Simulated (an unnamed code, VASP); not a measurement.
Given: the input of a run of the unnamed code on CuO (Tenorite).

Contents of input.yaml:

```yaml
crystal:
  lattice:
    - [2.3755041962, -1.7359473225, 0.0]
    - [2.3755041962, 1.7359473225, 0.0]
    - [-0.8718787375, 0.0, 5.1260155593]
  atoms:
    - { symbol: Cu, position: [0.4968, 0.0032, 0.5] }
    - { symbol: Cu, position: [0.0032, 0.4968, 0.0] }
    - { symbol: O, position: [0.4056, 0.5714, 0.7537] }
    - { symbol: O, position: [0.5714, 0.4056, 0.2537] }
hamiltonian:
  xc: lda
  pseudopotentials: { kind: paw }
kpoints:
  mp_grid: { grid: [10, 10, 5] }
scf:
  occupations: { method: fermi_dirac, width: 0.05 }
output:
  forces: true
  stress: true
  eigenvalues: true
```

Potentials or basis: unnamed-code PAW.

The run is started by

```bash
$ dft run input.yaml --threads 2 --pin off --max-ram 5632MiB --backend cpu --events-out ev --progress --plain --runs-dir out
```

Question: Translate it to VASP 6.6.1. Potentials there: VASP PAW LDA potentials, release 64 (Cu, O).

Answer: As run (the cutoff follows the program's own potentials):

INCAR

```
SYSTEM = CuO
  ALGO = Normal
  EDIFF = 1E-6
  ENCUT = 520
  ISIF = 2
  ISMEAR = -1
  LASPH = .True.
  LCHARG = .True.
  LELF = .True.
  LREAL = .False.
  LVHAR = .True.
  LWAVE = .False.
  NBANDS = 25
  NELM = 60
  PREC = Accurate
  SIGMA = 0.05
```

File KPOINTS:

```
k-points
0
Gamma
  10 10 5
  0 0 0
```

Contents of POSCAR:

```
CuO
1.0
    2.3755041962     -1.7359473225      0.0000000000
    2.3755041962      1.7359473225      0.0000000000
   -0.8718787375      0.0000000000      5.1260155593
Cu O
2 2
Direct
    0.4968000000      0.0032000000      0.5000000000
    0.0032000000      0.4968000000      0.0000000000
    0.4056000000      0.5714000000      0.7537000000
    0.5714000000      0.4056000000      0.2537000000
```

Potentials or basis: VASP PAW LDA potentials, release 64 (Cu, O).

Launch:

```console
$ cat potpaw_LDA.64/Cu/POTCAR potpaw_LDA.64/O/POTCAR > POTCAR
$ mpirun -np 1 vasp_std > vasp.out
```

Both were run:

|  | VASP | unnamed code | unnamed code less VASP |
| --- | --- | --- | --- |
| gap on the k mesh at the Fermi level (eV) | none | none | - |
| pressure (GPa) | -14.6 | -15.3 | -0.67 |
| largest component of the traceless stress (GPa) | 4.62 | 4.97 | +0.359 |
| rms of the force components (eV/Å) | 0.399 | 0.397 | -0.0019 |

Atom by atom the forces differ by 0.023 eV/Å (rms over components). A gap of «none» marks a metal or a gap that the smearing closes. The two sets of potentials don't hold the same shells in valence.

Caveats: the run has no spin polarisation; semilocal functionals often make such compounds metallic where correlation or magnetic order opens a gap, which also shifts bond lengths; the pressure holds a Pulay correction of +0.9 GPa for the finite cutoff (unnamed code); the PAW data sets come from PBE, with cores solved anew for the run's functional, which leaves a small shift of forces and pressure (unnamed code).

Cost of the runs:

- unnamed code: 14 s of wall time on 2 threads of an Intel Xeon at 2.5 GHz (Skylake/Cascade Lake), started by `dft run input.yaml --threads 2 --pin off --max-ram 5632MiB --backend cpu --events-out ev --progress --plain --runs-dir out`.

Each run was timed once on a host shared with other jobs, which can slow it. A time includes anything else that the run computed. The unnamed code was a development build.
